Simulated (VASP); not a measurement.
A run of VASP 6.6.1:

INCAR

```
SYSTEM = GaP
  PREC = Accurate
  ENCUT = 600
  EDIFF = 1E-6
  ISMEAR = -1
  SIGMA = 0.05
  LREAL = .FALSE.
  LASPH = .TRUE.
  NELM = 80
  ALGO = Normal
  ISIF = 3
  LWAVE = .FALSE.
  LCHARG = .FALSE.
  GGA = RE
  IBRION = 2
  NSW = 60
  EDIFFG = -0.01
```

File KPOINTS:

```
Automatic mesh
0
G
  8 8 4
  0 0 0
```

Contents of POSCAR:

```
GaP
1.0
    3.8417188846      0.0000000000      0.0000000000
   -1.9208594423      3.3270261483      0.0000000000
    0.0000000000      0.0000000000      6.3329327300
Ga P
2 2
Direct
    0.3333333333      0.6666666667      0.0000544900
    0.6666666667      0.3333333333      0.5000544900
    0.3333333333      0.6666666667      0.3739455100
    0.6666666667      0.3333333333      0.8739455100
```

Potentials or basis: VASP PAW PBE potentials, release 64 (Ga_d, P).

Command:

```sh
$ cat potpaw_PBE.64/Ga_d/POTCAR potpaw_PBE.64/P/POTCAR > POTCAR
$ mpirun -np 1 vasp_std > vasp.out
```

Hardware: 1 thread of Intel(R) Xeon(R) Platinum 8559C (Emerald Rapids) (shared host).

Q: Estimate the wall time of this run.

A: Wall time 110 s on 1 thread of Intel(R) Xeon(R) Platinum 8559C (Emerald Rapids), on a shared host, peak memory 0.26 GiB. Counts: scf iterations 39, k points 30, ion steps 5.
